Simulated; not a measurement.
# NbPd2: equation of state with LDA

NbPd2:

```
CELL_PARAMETERS angstrom
-1.41761 1.97229 4.22047
1.41761 -1.97229 4.22047
1.41761 1.97229 -4.22047
ATOMIC_POSITIONS crystal
Pd 0.33342 0.33342 0.00000
Pd 0.66658 0.66658 0.00000
Nb 0.00000 0.00000 0.00000
```

The cell comes from a database or a generator and needn't be the stable form of this composition.

| Property | Result |
| --- | --- |
| Program | unnamed code |
| Task | equation of state |
| Functional | LDA |
| Potentials or basis | all-electron LAPW, scalar-relativistic |
| Basis error allowed | 0.002 eV/atom |
| k mesh | 11 × 11 × 11 |
| Occupations | fermi-dirac, width 0.05 eV |
| Spin | no spin polarisation |

The equilibrium volume is 14.91 Å³/atom, the bulk modulus at fixed shape and positions is 240 GPa and the pressure derivative of the bulk modulus is 4.9.

Energy against volume, from the lowest point:
```csv
volume (Å³/atom),energy (meV/atom)
14.790,0.00
15.104,1.01
15.419,11.23
15.734,29.60
16.048,55.15
16.363,87.05
16.678,124.54
```

All runs of the series together: 7.6 min on 2 threads of Arm Neoverse V2, with other jobs on the host.

Caveat: the cell was scaled at fixed shape and fractional positions, which overstates the stiffness of a crystal with free parameters, most of all of layers and chains.
